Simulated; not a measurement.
Set up this calculation, as the native input.

| Property | Result |
| --- | --- |
| Task | band structure |
| Functional | PBE |
| Potentials or basis | built-in PAW |
| Cutoff | 420 eV (not typed: the program's choice for these potentials) |
| k mesh | 5 × 5 × 5 |
| Occupations | fermi-dirac, width 0.05 eV |
| Spin | no spin polarisation |
| Path | [["G", "Y", "H", "C", "E", "M1", "A", "X", "H1"], ["M", "D", "Z"], ["Y", "D"]] |
| Points for each segment of the path | 10 |

Crystal: ZrO2.

```
CELL_PARAMETERS angstrom
5.14870 0.00000 0.00000
0.00000 5.20230 0.00000
-0.84776 0.00000 5.25516
ATOMIC_POSITIONS crystal
Zr 0.27620 0.46030 0.70900
Zr 0.72380 0.96030 0.79100
Zr 0.72380 0.53970 0.29100
Zr 0.27620 0.03970 0.20900
O 0.06940 0.16850 0.84630
O 0.93060 0.66850 0.65370
O 0.93060 0.83150 0.15370
O 0.06940 0.33150 0.34630
O 0.44900 0.74410 0.97920
O 0.55100 0.24410 0.52080
O 0.55100 0.25590 0.02080
O 0.44900 0.75590 0.47920
```

One way to write it, as run:

input.yaml

```yaml
crystal:
  lattice:
    - [5.1487, 0.0, 0.0]
    - [0.0, 5.2023, 0.0]
    - [-0.8477618041, 0.0, 5.2551587544]
  atoms:
    - { symbol: Zr, position: [0.2762, 0.4603, 0.709] }
    - { symbol: Zr, position: [0.7238, 0.9603, 0.791] }
    - { symbol: Zr, position: [0.7238, 0.5397, 0.291] }
    - { symbol: Zr, position: [0.2762, 0.0397, 0.209] }
    - { symbol: O, position: [0.0694, 0.1685, 0.8463] }
    - { symbol: O, position: [0.9306, 0.6685, 0.6537] }
    - { symbol: O, position: [0.9306, 0.8315, 0.1537] }
    - { symbol: O, position: [0.0694, 0.3315, 0.3463] }
    - { symbol: O, position: [0.449, 0.7441, 0.9792] }
    - { symbol: O, position: [0.551, 0.2441, 0.5208] }
    - { symbol: O, position: [0.551, 0.2559, 0.0208] }
    - { symbol: O, position: [0.449, 0.7559, 0.4792] }
hamiltonian:
  xc: pbe
  pseudopotentials: { kind: paw }
kpoints:
  mp_grid: { grid: [5, 5, 5] }
  band_path:
    path:
      - [[0.0, 0.0, 0.0], [0.0, 0.0, 0.5], [-0.433986103, 0.0, 0.5714582014], [-0.5, 0.0, 0.5], [-0.5, 0.5, 0.5], [-0.566013897, 0.5, 0.4285417986], [-0.5, 0.5, 0.0], [-0.5, 0.0, 0.0], [-0.566013897, 0.0, 0.4285417986]]
      - [[-0.433986103, 0.5, 0.5714582014], [0.0, 0.5, 0.5], [0.0, 0.5, 0.0]]
      - [[0.0, 0.0, 0.5], [0.0, 0.5, 0.5]]
    npoints: 10
scf:
  occupations: { method: fermi_dirac, width: 0.05 }
  n_extra_bands: 30
output:
  forces: true
  stress: true
  eigenvalues: true
  fatbands: false
```

Potentials or basis: built-in PAW.

The run is started by

```bash
$ dft run input.yaml --threads 4 --pin off --max-ram 11264MiB --backend cpu --events-out ev --progress --plain --runs-dir out
```

Results of the run:

The pressure is 4.9 GPa. The largest force is 0.139 eV/Å, the band gap on the k mesh is 3.69 eV, indirect (least direct gap 3.75 eV) and the band gap along the path is 3.67 eV, indirect (least direct gap 3.72 eV).

Caveat: the pressure holds a Pulay correction of +0.7 GPa for the finite cutoff.

Run time: 21 s on 4 threads of Intel(R) Xeon(R) Processor @ 2.70GHz, on a shared host, peak memory 0.92 GiB.
